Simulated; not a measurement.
Free-standing chains of the atoms of W, named by their start (strip: triangular double chain, ladder: square double chain); atoms and period are relaxed, and energies count from relaxed bulk W (Im-3m, 16.13 Å³/atom, gap on the mesh 0.00 eV).

Theory: DFT PBE, scalar-relativistic, plane waves, PAW.

Settings: cutoff 420 eV, Γ-centred mesh 1×1×13 on the computed 2-atom cell, Gaussian smearing of 0.05 eV; collinear spin from starting moments 1.5 1.5 μB.

Start (dimerised chain):

```xyz
2
Lattice="9.0000 0.0000 0.0000 0.0000 9.3000 0.0000 0.0000 0.0000 4.9627" Properties=species:S:1:pos:R:3 pbc="T T T"
W     4.5000    4.6500    0.0000
W     4.5000    4.6500    2.3076
```

Problem. Relax it.

Solution. The free energy falls by 475 meV/atom.

| Property | Result |
| --- | --- |
| excess energy (eV per host atom) | 5.402 |
| period (Å) | 4.827 |
| gap on the mesh (eV) | 0.69 |
| highest filled level or Fermi level under vacuum (eV) | 4.56 |
| size of the moment (μB per cell) | 0.00 |

Relaxed structure:
```xyz
2
Lattice="9.0000 0.0000 0.0000 0.0000 9.3000 0.0000 0.0000 0.0000 4.8274" Properties=species:S:1:pos:R:3 pbc="T T T"
W     4.5000    4.6500    0.1229
W     4.5000    4.6500    2.1218
```

Spin-orbit coupling is left out, which matters for the bands of heavy elements. An odd mesh misses points on the zone edge, so a gap read on it can be too wide.

Each run keeps its start's symmetry and one magnetic start, so lower states can exist.

It took 3.3 min on 2 threads of Intel(R) Xeon(R) Processor @ 2.50GHz (Skylake/Cascade Lake) (shared host), peak memory 0.65 GiB.